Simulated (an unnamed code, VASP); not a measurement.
**AlAs in VASP and in the unnamed code**

```
Al As
1.0
     0.00000    2.64846    2.64846
     2.64846    0.00000    2.64846
     2.64846    2.64846    0.00000
Al As
1 1
Direct
  0.50000 0.50000 0.50000
  0.00000 0.00000 0.00000
```

Measurements of this composition are mostly on another form, of space group No. 216.

Alike in both runs: task single point; functional PBE; k mesh 6 × 6 × 6; occupations gaussian, width 0.1 eV; no spin polarisation.

|  | VASP | unnamed code |
| --- | --- | --- |
| version | VASP 6.6.1 | unnamed code |
| potentials or method | VASP PAW PBE potentials, release 64 (Al, As) | scalar-relativistic, plane waves, PAW |
| plane-wave cutoff (eV) | 520 | 420 |
| valence electrons in the cell | 8 | 18 |

```tsv
	VASP	unnamed code	unnamed code less VASP
gap on the k mesh at the Fermi level (eV)	none	none	-
pressure (GPa)	1.0	0.8	-0.19
```

A gap of «none» marks a metal or a gap that the smearing closes. The two sets of potentials don't hold the same shells in valence.

Time and hardware:

|  | VASP | unnamed code |
| --- | --- | --- |
| wall time | not given | 0.86 s |
| run on | 1 core | 1 thread |
| processor | AMD EPYC 7R43 (Zen 3) | not recorded |
| launch command | `mpirun -np 1 vasp_std > vasp.out` | `dft run input.yaml --threads 1 --pin off --max-ram 1331MiB --backend cpu --events-out ev --progress --plain --runs-dir out` |

Each time is that of a single run on a host shared with other jobs, which can slow it. A run may also have computed things that aren't shown. The unnamed code was a development build. These times show the scale of the cost.
